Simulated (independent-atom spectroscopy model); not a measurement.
**Na₄TiO₄: microprobe k-ratios**

Material: Na₄TiO₄, density 2.717 g/cm³ (from a DFT-relaxed cell). Simulated microprobe data: single-scattering Monte Carlo (8000 tracks, Dirac elastic cross sections, Joy-Luo stopping), k-ratios against notional pure-element standards, absorption on the way out, no fluorescence or Coster-Kronig feeding. H to Be give no line. Absorption of lines under 1 keV comes from tables that are poor there, so their k-ratios are uncertain by tens of per cent; lines near an edge of the matrix are ill-defined too.

Beam 20 keV at normal incidence, take-off angle 40°.

```
 line  mass share (%)  k-ratio  k / mass fraction  escaping fraction  mean depth (nm)
Na Kα            45.1    0.194               0.43               0.32             1200
Ti Kα            23.5    0.208               0.89               0.95             1000
 O Kα            31.4   0.0817               0.26               0.13             1300
```

Run: 0.86 s of CPU time on 1 thread of Intel(R) Xeon(R) Processor @ 2.60GHz (shared host), peak memory 0.87 GiB. The time includes the standards where they had not yet been cached.
